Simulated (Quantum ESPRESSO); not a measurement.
# Au: equation of state with LDA

The system is Au.

```
Au
1.0
     2.90000    0.00000    0.00000
    -1.45000    2.51147    0.00000
     0.00000    0.00000    4.88000
Au
2
Direct
  0.66667 0.33333 0.25000
  0.33333 0.66667 0.75000
```

This isn't the form of Au at room conditions, which is fcc.

* Program: Quantum ESPRESSO 7.5
* Task: equation of state
* Functional: LDA
* Potentials or basis: GBRV 1.5 LDA
* Cutoff: 612 eV
* Density cutoff: 4898 eV
* k mesh: 11 × 11 × 6
* Occupations: fermi-dirac, width 0.05 eV
* Spin: no spin polarisation

```yaml
Equilibrium_volume: "16.57 Å³/atom (rough: see the caveat)"
Bulk_modulus_at_fixed_shape_and_positions: 192 GPa (rough)
```

Energy against volume, from the lowest point:
| volume (Å³/atom) | energy (meV/atom) |
| --- | --- |
| 16.705 | 0.00 |
| 17.060 | 7.60 |
| 17.416 | 22.73 |
| 17.771 | 44.31 |
| 18.127 | 71.56 |
| 18.482 | 103.68 |
| 18.837 | 139.92 |

All runs of the series together: 54 s on 2 threads of AMD EPYC 9R45 96-Core Processor (Zen 5), on a shared host.

Caveat: the minimum lies near or beyond the end of the volumes run; the cell was scaled at fixed shape and fractional positions, which overstates the stiffness of a crystal with free parameters, most of all of layers and chains. Spin-orbit coupling is left out, which matters for the levels of Au.
